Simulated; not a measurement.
Crystal: Ta2Se.

```
Ta Se
1.0
     3.37500    0.00000    0.00000
     0.00000    3.37500    0.00000
     0.00000    0.00000    9.83200
Ta Se
4 2
Cartesian
  0.0000 1.6875 9.0690
  1.6875 0.0000 0.7630
  0.0000 1.6875 2.4059
  1.6875 0.0000 7.4261
  0.0000 1.6875 6.2286
  1.6875 0.0000 3.6034
```

Base run:

- Program: an electronic-structure code
- Functional: PBEsol
- Potentials or basis: all-electron LAPW, scalar-relativistic
- Cutoff: 251 eV
- Density cutoff: 1005 eV
- Basis error allowed: 0.002 eV/atom
- k mesh: 8 × 8 × 3
- Occupations: fermi-dirac, width 0.05 eV
- Spin: no spin polarisation

Its results: pressure -2.9 GPa; largest force 0.171 eV/Å.

The run is repeated on the same cell with these changes: functional from PBEsol to LDA. What comes out?

Pressure -6.7 GPa; largest force 0.313 eV/Å.

LDA binds more tightly than PBEsol, so the same cell stands under less pressure.

Not every run made on this cell is shown here.

Wall-clock times with 6 atoms in the input: LDA band structure, 1.8 min; PBEsol band structure, 1.8 min. They ran on 4 threads of Arm Neoverse N1. The times give a sense of scale, and aren't a controlled comparison. The hosts were shared, and the program was a development build.
